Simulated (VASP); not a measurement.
**CsO under changes of volume**

One of the cells (28.776 Å³/atom); the others are scaled copies at fixed shape and fractional positions:

```
Cs O
1.0
     2.05101   -6.26448    0.00000
     2.05101    6.26448    0.00000
     0.00000    0.00000    4.47923
Cs O
2 2
Direct
  0.37494 0.62506 0.25000
  0.62506 0.37494 0.75000
  0.11682 0.88318 0.25000
  0.88318 0.11682 0.75000
```

The cell comes from a database or a generator and needn't be the stable form of this composition.

```yaml
Program: VASP 6.6.1
Functional: PBE
Potentials_or_basis: VASP PAW PBE potentials, release 64 (Cs_sv, O)
Cutoff: 520 eV
k_mesh: 7 × 7 × 6
Occupations: fermi-dirac, width 0.05 eV
Spin: no spin polarisation
```

| volume (Å³/atom) | energy over the lowest point (meV/atom) | pressure (GPa) | largest force (eV/Å) |
| --- | --- | --- | --- |
| 26.519 | 0.00 | -0.2 | 0.063 |
| 27.083 | 1.48 | -0.5 | 0.063 |
| 27.647 | ? | ? | ? |
| 28.776 | 12.29 | -1.3 | 0.058 |
| 29.340 | 17.62 | -1.5 | 0.057 |
| 29.904 | 23.63 | -1.7 | 0.055 |

Problem. What does the run at 27.647 Å³/atom give?

Solution. Energy over the lowest point 4.11 meV/atom; pressure -0.8 GPa; largest force 0.062 eV/Å.

Worked out: A Birch-Murnaghan fit of order 3 (a polynomial in V^(-2/3)) to the other rows has its minimum at 26.16 Å³/atom, just outside them, with B0 = V·E''(V) = 18.6 GPa and B' = 4.8 at fixed shape and positions, which overstates the stiffness. It gives 4.11 meV/atom at 27.647 Å³/atom, against the run's 4.11, and -dE/dV = -0.9 GPa, against -0.8.

Energies are extrapolated to zero smearing.

Time and hardware: 6 timed runs behind this (PBE equation of state; inputs of 4 atoms) needed 2.8 to 4.3 min of wall time each (median 3.7 min), on one MPI rank of Intel Xeon Platinum 8488C (Sapphire Rapids). Launch command: `mpirun -np 1 vasp_std > vasp.out`. The hosts were shared with other jobs.
